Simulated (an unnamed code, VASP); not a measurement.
Two plane-wave programs on TiO

```xyz
6
Lattice="4.9891 0.0000 0.0000 -2.4945 4.3207 0.0000 0.0000 0.0000 2.8733" Properties=species:S:1:pos:R:3 pbc="T T T"
Ti    0.0000    0.0000    0.0000
Ti    0.0000    2.8805    1.4367
Ti    2.4945    1.4402    1.4367
O    -0.9839    1.7043    0.0000
O     1.9679    0.0000    0.0000
O     1.5106    2.6164    0.0000
```

The cell comes from a database or a generator and needn't be the stable form of this composition.

Alike in both runs: task single point; functional RPBE; k mesh 6 × 6 × 9; occupations gaussian, width 0.1 eV; no spin polarisation.

```csv
,VASP,unnamed code
version,VASP 6.6.1,unnamed code
potentials or method,"VASP PAW PBE potentials, release 64 (Ti_sv_GW, O_GW)",unnamed-code PAW
plane-wave cutoff (eV),550,420
valence electrons in the cell,54,54
```

|  | VASP | unnamed code | unnamed code less VASP |
| --- | --- | --- | --- |
| gap on the k mesh at the Fermi level (eV) | none | none | - |
| pressure (GPa) | 6.3 | 7.8 | +1.44 |
| largest component of the traceless stress (GPa) | 0.48 | 0.50 | +0.017 |

A gap of «none» marks a metal or a gap that the smearing closes.

Caveats: semilocal functionals often make such compounds metallic where correlation or magnetic order opens a gap, which also shifts bond lengths; the PAW data sets were made with another functional, which shifts forces and pressure a little (VASP); the pressure holds a Pulay correction of +0.5 GPa for the finite cutoff (unnamed code); the PAW data sets come from PBE, with cores solved anew for the run's functional, which leaves a small shift of forces and pressure (unnamed code).

How long it took:

|  | VASP | unnamed code |
| --- | --- | --- |
| wall time | not given | 3.7 s |
| run on | 1 core | 2 threads |
| processor | Intel Xeon 6975P-C (Granite Rapids) | Arm Neoverse V2 |
| launch command | `python run.py` | `dft run input.yaml --threads 2 --pin off --max-ram 5632MiB --backend cpu --events-out ev --progress --plain --runs-dir out` |

Each run was timed once on a shared host, so it is rough. A run may also have computed things that aren't shown. The unnamed code was a development build.
